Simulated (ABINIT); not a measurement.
# AlP (F-43m) in ABINIT: further runs

The runs below take AlP through single point, with PBE, PBE0.

Everything below comes from runs of ABINIT 10.8.3 (patched build). Logs are shortened: lines on timing, memory, paths and dates and some standing lists are left out, and cuts for length are marked. The log counts tension as positive stress, the text compression.

**What was measured.**

From a printed reference work, data compilation, for a bulk crystal of AlP at 4.2 K: band gap 2.505 eV (indirect).

The runs below are set against these values where they give the same quantity.

## 1. The structure

The structure is cubic, space group F-43m (No. 216). Conventional cell: a = 5.451 Å, b = 5.451 Å, c = 5.451 Å, α = 90.00°, β = 90.00°, γ = 90.00°. Around P (site symmetry -43m) lie 4 Al at 2.36 Å. Al (site symmetry -43m) is surrounded by 4 P at 2.36 Å.

## 2. Single point, PBE

run.abi reads:

```
# Pseudopotentials
pp_dirpath "./"
pseudos "15_P_5_1.8_1.9_pbe_n_v1.0.psp8, 13_Al_3_1.9_1.9_pbe_n_v1.0.psp8"

# Structure
acell 3.8544390642 3.8544390642 3.8544390642 Angstrom
rprim
     0.0000000000     0.7071067812     0.7071067812
     0.7071067812     0.0000000000     0.7071067812
     0.7071067812     0.7071067812     0.0000000000
ntypat 2
znucl 15 13
natom 2
typat 1 2
xred
     0.7500000000     0.7500000000     0.7500000000
     0.0000000000     0.0000000000     0.0000000000

# Plane-wave basis
ecut 14.0

# k points
kptopt 1
ngkpt 6 6 6
nshiftk 1
shiftk 0.0 0.0 0.0

# Exchange and correlation
ixc 11

# Bands and occupations
nband 6
occopt 1

# SCF cycle
nstep 100
tolvrs 1.0e-10
diemac 6.0

# Output
iomode 3
prtwf 0
prteig 0
prtebands 0
enunit 2
prtden 1
prtvha 1
prtvclmb 1
prtpot 1
prtelf 1
```

Potentials or basis: SPMS NC PBE v1.0.

Started as:

```console
> mpirun --bind-to none -np 8 abinit run.abi > log 2>&1
```

run.abo:

```text
.Version 10.8.3 of ABINIT
 Symmetries : space group F-4 3 m (#216); Bravais cF (face-center cubic)
================================================================================
 Values of the parameters that define the memory need of the present run
     intxc =       0    ionmov =       0      iscf =       7    lmnmax =       6
     lnmax =       6     mgfft =      27  mpssoang =       3    mqgrid =    3001
     natom =       2  nloc_mem =       1    nspden =       1   nspinor =       1
    nsppol =       1      nsym =      24    n1xccc =    2501    ntypat =       2
    occopt =       1   xclevel =       2
       mpw =         693          nfft =       19683          nkpt =          16
================================================================================
================================================================================

--------------------------------------------------------------------------------
------------- Echo of variables that govern the present computation ------------
--------------------------------------------------------------------------------
 -outvars: echo values of preprocessed input variables --------
            acell      7.2838342003E+00  7.2838342003E+00  7.2838342003E+00 Bohr
              amu      3.09737620E+01  2.69815390E+01
           diemac      6.00000000E+00
             ecut      1.40000000E+01 Hartree
           enunit           2
              ixc          11
         kptrlatt        6    0    0      0    6    0      0    0    6
          kptrlen      4.37030052E+01
            natom           2
            nband           6
            ngfft          27      27      27
             nkpt          16
            nstep         100
             nsym          24
           ntypat           2
        prtebands           0
           prteig           0
           prtelf           1
           prtpot           1
         prtvclmb           1
           prtvha           1
            prtwf           0
            rprim      0.0000000000E+00  7.0710678120E-01  7.0710678120E-01
                       7.0710678120E-01  0.0000000000E+00  7.0710678120E-01
                       7.0710678120E-01  7.0710678120E-01  0.0000000000E+00
          spgroup         216
           tolvrs      1.00000000E-10
            typat      1  2
           xangst      4.0882500000E+00  4.0882500000E+00  4.0882500000E+00
                       0.0000000000E+00  0.0000000000E+00  0.0000000000E+00
            xcart      7.7256728343E+00  7.7256728343E+00  7.7256728343E+00
                       0.0000000000E+00  0.0000000000E+00  0.0000000000E+00
             xred      7.5000000000E-01  7.5000000000E-01  7.5000000000E-01
                       0.0000000000E+00  0.0000000000E+00  0.0000000000E+00
            znucl       15.00000   13.00000

================================================================================

 chkinp: Checking input parameters for consistency.

================================================================================
== DATASET  1 ==================================================================

--- !DatasetInfo
iteration_state: {dtset: 1, }
dimensions: {natom: 2, nkpt: 16, mband: 6, nsppol: 1, nspinor: 1, nspden: 1, mpw: 693, }
cutoff_energies: {ecut:  14.0, pawecutdg:  -1.0, }
electrons: {nelect:   8.00000000E+00, charge:   0.00000000E+00, occopt:   1.00000000E+00, tsmear:   1.00000000E-02, }
meta: {optdriver: 0, ionmov: 0, optcell: 0, iscf: 7, paral_kgb: 0, }
...

 Exchange-correlation functional for the present dataset will be:
  GGA: Perdew-Burke-Ernzerhof functional - ixc=11
  J.P.Perdew, K.Burke, M.Ernzerhof, PRL 77, 3865 (1996)

 Real(R)+Recip(G) space primitive vectors, cartesian coordinates (Bohr,Bohr^-1):
 R(1)=  0.0000000  5.1504486  5.1504486  G(1)= -0.0970789  0.0970789  0.0970789
 R(2)=  5.1504486  0.0000000  5.1504486  G(2)=  0.0970789 -0.0970789  0.0970789
 R(3)=  5.1504486  5.1504486  0.0000000  G(3)=  0.0970789  0.0970789 -0.0970789
 Unit cell volume ucvol=  2.7325314E+02 bohr^3
 Angles (23,13,12)=  6.00000000E+01  6.00000000E+01  6.00000000E+01 degrees

 getcut: wavevector=  0.0000  0.0000  0.0000  ngfft=  27  27  27
         ecut(hartree)=     14.000   => boxcut(ratio)=   2.12239

--- Pseudopotential description ------------------------------------------------
- pspini: atom type   1  psp file is ./15_P_5_1.8_1.9_pbe_n_v1.0.psp8
    8   11    2    4       600   0.00000      pspcod,pspxc,lmax,lloc,mmax,r2well
    5.99000000000000    5.00000000000000    0.00000000000000   rchrg,fchrg,qchrg
     nproj     2     2     2
     extension_switch     1

- pspini: atom type   2  psp file is ./13_Al_3_1.9_1.9_pbe_n_v1.0.psp8
    8   11    2    4       600   0.00000      pspcod,pspxc,lmax,lloc,mmax,r2well
    5.99000000000000    5.00000000000000    0.00000000000000   rchrg,fchrg,qchrg
     nproj     2     2     2
     extension_switch     1

   1.54313694E+02                                ecore*ucvol(ha*bohr**3)
--------------------------------------------------------------------------------

================================================================================

--- !BeginCycle
iteration_state: {dtset: 1, }
solver: {iscf: 7, nstep: 100, nline: 4, wfoptalg: 0, }
tolerances: {tolvrs: 1.00E-10, }
...

     iter   Etot(hartree)      deltaE(h)  residm     vres2
 ETOT  1  -9.2655332615321    -9.266E+00 2.128E-02 2.482E+01
 ETOT  2  -9.2786829232066    -1.315E-02 2.126E-03 3.133E+00
 ETOT  3  -9.2800872626331    -1.404E-03 5.277E-04 5.750E-03
 ETOT  4  -9.2800888177569    -1.555E-06 1.827E-04 4.673E-04
 ETOT  5  -9.2800888997720    -8.202E-08 1.055E-04 1.499E-05
 ETOT  6  -9.2800889016779    -1.906E-09 3.061E-05 3.862E-08
 ETOT  7  -9.2800889016844    -6.507E-12 3.600E-05 5.134E-10
 ETOT  8  -9.2800889016844    -3.197E-14 7.028E-06 1.094E-11

 At SCF step    8       vres2   =  1.09E-11 < tolvrs=  1.00E-10 =>converged.

 Compute ELF
--------------------------------------------------------------------------------

 Compute kinetic energy density

 Compute gradient of the electron density
 Electron Localization Function (ELF) [min:0;max:1]
)     Maximum=    9.4012E-01  at reduced coord.    0.8519    0.8519    0.8889
)     Minimum=    9.5750E-08  at reduced coord.    0.0000    0.0000    0.0000
   Integrated=    1.1296E+02

--------------------------------------------------------------------------------
 End of ELF section

 Cartesian components of stress tensor (hartree/bohr^3)
  sigma(1 1)= -8.35651533E-05  sigma(3 2)=  0.00000000E+00
  sigma(2 2)= -8.35651533E-05  sigma(3 1)=  0.00000000E+00
  sigma(3 3)= -8.35651533E-05  sigma(2 1)=  0.00000000E+00

--- !ResultsGS
iteration_state: {dtset: 1, }
comment   : Summary of ground state results
lattice_vectors:
- [  0.0000000,   5.1504486,   5.1504486, ]
- [  5.1504486,   0.0000000,   5.1504486, ]
- [  5.1504486,   5.1504486,   0.0000000, ]
lattice_lengths: [   7.28383,    7.28383,    7.28383, ]
lattice_angles: [ 60.000,  60.000,  60.000, ] # degrees, (23, 13, 12)
lattice_volume:   2.7325314E+02
convergence: {deltae: -3.197E-14, res2:  1.094E-11, residm:  7.028E-06, diffor: null, }
etotal    :  -9.28008890E+00
entropy   :   0.00000000E+00
fermie    :   1.16332639E-01
cartesian_stress_tensor: # hartree/bohr^3
- [ -8.35651533E-05,   0.00000000E+00,   0.00000000E+00, ]
- [  0.00000000E+00,  -8.35651533E-05,   0.00000000E+00, ]
- [  0.00000000E+00,   0.00000000E+00,  -8.35651533E-05, ]
pressure_GPa:   2.4586E+00
xred      :
- [  7.5000E-01,   7.5000E-01,   7.5000E-01,  P]
- [  0.0000E+00,   0.0000E+00,   0.0000E+00, Al]
cartesian_forces: # hartree/bohr
- [  6.53497747E-30,   6.53497747E-30,  -1.96049324E-29, ]
- [ -6.53497747E-30,  -6.53497747E-30,   1.96049324E-29, ]
force_length_stats: {min:   2.16740683E-29, max:   2.16740683E-29, mean:   2.16740683E-29, }
...

 Integrated electronic density in atomic spheres:
 ------------------------------------------------
 Atom  Sphere_radius  Integrated_density
    1        2.00000          2.84005215
    2        2.00000          0.88307395
================================================================================

 ----iterations are completed or convergence reached----

 Mean square residual over all n,k,spin=   13.195E-08; max=  70.278E-07
 reduced coordinates (array xred) for    2 atoms
       0.750000000000      0.750000000000      0.750000000000
       0.000000000000      0.000000000000      0.000000000000
 rms dE/dt=  9.5199E-29; max dE/dt=  1.3463E-28; dE/dt below (all hartree)
    1       0.000000000000      0.000000000000     -0.000000000000
    2       0.000000000000      0.000000000000      0.000000000000

 cartesian coordinates (angstrom) at end:
    1      4.08825000002700     4.08825000002700     4.08825000002700
    2      0.00000000000000     0.00000000000000     0.00000000000000

 cartesian forces (hartree/bohr) at end:
    1      0.00000000000000     0.00000000000000    -0.00000000000000
    2     -0.00000000000000    -0.00000000000000     0.00000000000000
 frms,max,avg= 1.2513529E-29 1.9604932E-29   0.000E+00  0.000E+00  0.000E+00 h/b

 cartesian forces (eV/Angstrom) at end:
    1      0.00000000000000     0.00000000000000    -0.00000000000000
    2     -0.00000000000000    -0.00000000000000     0.00000000000000
 frms,max,avg= 6.4347154E-28 1.0081262E-27   0.000E+00  0.000E+00  0.000E+00 e/A
 length scales=  7.283834200338  7.283834200338  7.283834200338 bohr
              =  3.854439064200  3.854439064200  3.854439064200 angstroms
 Fermi (or HOMO) energy (hartree) =   0.11633   Average Vxc (hartree)=  -0.33370
 Eigenvalues (hartree) for nkpt=  16  k points:
 kpt#   1, nband=  6, wtk=  0.00463, kpt=  0.0000  0.0000  0.0000 (reduced coord)
  -0.30769    0.11633    0.11633    0.11633    0.23872    0.28437
 prteigrs : prtvol=0 or 1, do not print more k-points.

 Fermi (or HOMO) energy (eV) =   3.16557   Average Vxc (eV)=  -9.08046
 Eigenvalues (   eV  ) for nkpt=  16  k points:
 kpt#   1, nband=  6, wtk=  0.00463, kpt=  0.0000  0.0000  0.0000 (reduced coord)
  -8.37255    3.16557    3.16557    3.16557    6.49598    7.73811
 prteigrs : prtvol=0 or 1, do not print more k-points.

--- !EnergyTerms
iteration_state     : {dtset: 1, }
comment             : Components of total free energy in Hartree
kinetic             :  3.40607267218129E+00
hartree             :  9.20023523205827E-01
xc                  : -3.14651268566023E+00
Ewald energy        : -8.73435525359479E+00
psp_core            :  5.64727985657030E-01
local_psp           : -3.57749793476854E+00
non_local_psp       :  1.28745279129504E+00
total_energy        : -9.28008890168439E+00
total_energy_eV     : -2.52524083500776E+02
band_energy         : -3.79868080062939E-01
...

 Cartesian components of stress tensor (hartree/bohr^3)
  sigma(1 1)= -8.35651533E-05  sigma(3 2)=  0.00000000E+00
  sigma(2 2)= -8.35651533E-05  sigma(3 1)=  0.00000000E+00
  sigma(3 3)= -8.35651533E-05  sigma(2 1)=  0.00000000E+00

-Cartesian components of stress tensor (GPa)         [Pressure=  2.4586E+00 GPa]
- sigma(1 1)= -2.45857169E+00  sigma(3 2)=  0.00000000E+00
- sigma(2 2)= -2.45857169E+00  sigma(3 1)=  0.00000000E+00
- sigma(3 3)= -2.45857169E+00  sigma(2 1)=  0.00000000E+00

== END DATASET(S) ==============================================================
================================================================================

 -outvars: echo values of variables after computation  --------
            acell      7.2838342003E+00  7.2838342003E+00  7.2838342003E+00 Bohr
           etotal     -9.2800889017E+00
            fcart      6.5349774728E-30  6.5349774728E-30 -1.9604932418E-29
                      -6.5349774728E-30 -6.5349774728E-30  1.9604932418E-29
            rprim      0.0000000000E+00  7.0710678120E-01  7.0710678120E-01
                       7.0710678120E-01  0.0000000000E+00  7.0710678120E-01
                       7.0710678120E-01  7.0710678120E-01  0.0000000000E+00
           strten     -8.3565153262E-05 -8.3565153262E-05 -8.3565153262E-05
                       0.0000000000E+00  0.0000000000E+00  0.0000000000E+00
           xangst      4.0882500000E+00  4.0882500000E+00  4.0882500000E+00
                       0.0000000000E+00  0.0000000000E+00  0.0000000000E+00
             xred      7.5000000000E-01  7.5000000000E-01  7.5000000000E-01
                       0.0000000000E+00  0.0000000000E+00  0.0000000000E+00
 Calculation completed.
```

Run time: 1 s. Hardware: 8 MPI ranks of Arm Neoverse V1, shared host; peak memory 0.48 GiB.

What came out:

| Property | Result |
| --- | --- |
| Free energy | -252.5241 eV |
| Pressure | 2.5 GPa |
| Band gap on the k mesh | 1.57 eV, indirect (least direct gap 3.33 eV) |
| Valence electrons inside the program's atomic spheres | P 2.84; Al 0.88 |

## 3. Single point, PBE0

run.abi: that of step 2 with these lines changed.

```diff
@@ -28,3 +28,3 @@
 # Exchange and correlation
-ixc 11
+ixc 41
 
@@ -35,5 +35,5 @@
 # SCF cycle
-nstep 100
-tolvrs 1.0e-10
+nstep 60
 diemac 6.0
+toldfe 1.0e-7
```

Potentials or basis: SPMS NC PBE v1.0.

Started as:

```console
> mpirun --bind-to none -np 8 abinit run.abi > log 2>&1
```

run.abo:

```text
.Version 10.8.3 of ABINIT
 Symmetries : space group F-4 3 m (#216); Bravais cF (face-center cubic)
================================================================================
 Values of the parameters that define the memory need of the present run
     intxc =       0    ionmov =       0      iscf =       7    lmnmax =       6
     lnmax =       6     mgfft =      27  mpssoang =       3    mqgrid =    3001
     natom =       2  nloc_mem =       1    nspden =       1   nspinor =       1
    nsppol =       1      nsym =      24    n1xccc =    2501    ntypat =       2
    occopt =       1   xclevel =       2
       mpw =         701          nfft =       19683          nkpt =          16
================================================================================
================================================================================

--------------------------------------------------------------------------------
------------- Echo of variables that govern the present computation ------------
--------------------------------------------------------------------------------
 -outvars: echo values of preprocessed input variables --------
            acell      7.2838342003E+00  7.2838342003E+00  7.2838342003E+00 Bohr
              amu      3.09737620E+01  2.69815390E+01
           diemac      6.00000000E+00
             ecut      1.40000000E+01 Hartree
           enunit           2
              ixc          41
                       outvar_i_n : Printing only first  50 k-points.
         kptrlatt        6    0    0      0    6    0      0    0    6
[... 203 lines left out ...]
Ewald energy        : -8.73435525359479E+00
psp_core            :  5.64727985657030E-01
local_psp           : -3.57597490332840E+00
non_local_psp+x     :  7.22107284228038E-01
total_energy        : -9.28658671222047E+00
...

--- !EnergyTermsDC
iteration_state     : {dtset: 1, }
comment             : '"Double-counting" decomposition of free energy'
band_energy         : -7.72864066725946E-01
Ewald energy        : -8.73435525359479E+00
psp_core            :  5.64727985657030E-01
xc_dc               : -3.44476126930478E-01
total_energy_dc     : -9.28696746159419E+00
...

 Cartesian components of stress tensor (hartree/bohr^3)
  sigma(1 1)= -3.54539603E-05  sigma(3 2)=  0.00000000E+00
  sigma(2 2)= -3.54539603E-05  sigma(3 1)=  0.00000000E+00
  sigma(3 3)= -3.54539603E-05  sigma(2 1)=  0.00000000E+00

-Cartesian components of stress tensor (GPa)         [Pressure=  1.0431E+00 GPa]
- sigma(1 1)= -1.04309152E+00  sigma(3 2)=  0.00000000E+00
- sigma(2 2)= -1.04309152E+00  sigma(3 1)=  0.00000000E+00
- sigma(3 3)= -1.04309152E+00  sigma(2 1)=  0.00000000E+00

== END DATASET(S) ==============================================================
================================================================================

 -outvars: echo values of variables after computation  --------
            acell      7.2838342003E+00  7.2838342003E+00  7.2838342003E+00 Bohr
           etotal     -9.2865867122E+00
            fcart     -4.1823855826E-28 -4.1823855826E-28  1.2547156748E-27
                       4.1823855826E-28  4.1823855826E-28 -1.2547156748E-27
            rprim      0.0000000000E+00  7.0710678120E-01  7.0710678120E-01
                       7.0710678120E-01  0.0000000000E+00  7.0710678120E-01
                       7.0710678120E-01  7.0710678120E-01  0.0000000000E+00
           strten     -3.5453960285E-05 -3.5453960285E-05 -3.5453960285E-05
                       0.0000000000E+00  0.0000000000E+00  0.0000000000E+00
           xangst      4.0882500000E+00  4.0882500000E+00  4.0882500000E+00
                       0.0000000000E+00  0.0000000000E+00  0.0000000000E+00
             xred      7.5000000000E-01  7.5000000000E-01  7.5000000000E-01
                       0.0000000000E+00  0.0000000000E+00  0.0000000000E+00
 Calculation completed.
```

Run time: 5.1 min. Hardware: 8 MPI ranks of Arm Neoverse V1, shared host; peak memory 0.56 GiB.

Results:

| Quantity | Value |
| --- | --- |
| Free energy | -252.7009 eV |
| Pressure | 1.0 GPa |
| Band gap on the k mesh | 2.94 eV, indirect (least direct gap 4.96 eV) |
| Valence electrons inside the program's atomic spheres | P 2.84; Al 0.87 |

Caveat: the potentials were made for another functional, which shifts forces and pressure.

## 4. Comparison with measurements

Step 2. Measured gap of AlP: 2.505 eV (indirect; 4.2 K; a printed reference work, data compilation). This calculation gives 1.57 eV (-0.94 eV). The value is that of PBE on a finite k mesh, which can miss the band edges, without temperature or zero-point motion. Semilocal functionals fall short of measured gaps as a rule.

Step 3. Against the measured gap of AlP, 2.505 eV (indirect; 4.2 K; a printed reference work, data compilation), the calculated 2.94 eV is off by +0.44 eV. The value is that of PBE0 on a finite k mesh, which can miss the band edges, without temperature or zero-point motion.
